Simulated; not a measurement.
## Ga2Se3: field gradients at two levels of theory

Cell: a COD entry, its atoms then relaxed with PBE in this cell.

```cif
data_Ga2Se3
_symmetry_space_group_name_H-M 'Cc'
_symmetry_Int_Tables_number 9
_cell_length_a 6.6600
_cell_length_b 11.6500
_cell_length_c 6.6600
_cell_angle_alpha 90.000
_cell_angle_beta 108.120
_cell_angle_gamma 90.000
loop_
_atom_site_label
_atom_site_type_symbol
_atom_site_symmetry_multiplicity
_atom_site_Wyckoff_symbol
_atom_site_fract_x
_atom_site_fract_y
_atom_site_fract_z
Ga1 Ga 4 a 0.5298 0.2524 0.0048
Ga3 Ga 4 a 0.4996 0.9144 0.0017
Se5 Se 4 a 0.6396 0.7362 0.8940
Se7 Se 4 a 0.6722 0.0783 0.8880
Se9 Se 4 a 0.1290 0.9199 0.8591
```

One atom of each set is listed; the run and its k-mesh use a cell of 10 atoms with edges of 6.71, 6.71, 6.66 Å.

First run. Method: Kohn–Sham DFT, PBE, plane waves and PAW, scalar-relativistic, 420 eV cutoff, Γ-centred 8×8×7 k-points, Fermi–Dirac smearing 0.02 eV.

```
site  V_zz (10²¹ V/m²)     η
 Ga1             -4.47  0.36
 Ga3             -5.10  0.18
 Se5            -17.42  0.07
 Se7            -15.92  0.03
 Se9             -33.8  0.37
```

Second run. The same atoms and settings, except that the functional is PBEsol.

(1) What does the second run give?

Answers

(1) 

| site | V_zz | η | change of V_zz |
| --- | --- | --- | --- |
| Ga1 | -4.41 | 0.36 | +0.06 |
| Ga3 | -5.04 | 0.18 | +0.06 |
| Se5 | -17.05 | 0.07 | +0.37 |
| Se7 | -15.61 | 0.03 | +0.31 |
| Se9 | -33.0 | 0.36 | +0.77 |

The largest change of V_zz is on Se9, from -33.8 to -33.0. In per cent, |V_zz| changes by -1 on Ga, -2 on Se (all sites that start above 0.5).

Timing: of two timed runs behind this (inputs of 10 atoms), the shorter took 50 s of wall time and the longer 2.3 min, on 4 threads of AMD EPYC 9R14 (Zen 4). Launch command: `dft run input.yaml --threads 4 --pin off --max-ram 8192MiB --backend cpu --events-out ev --progress --plain --runs-dir out`. The hosts were shared, so the times are rough. The program was a development build.
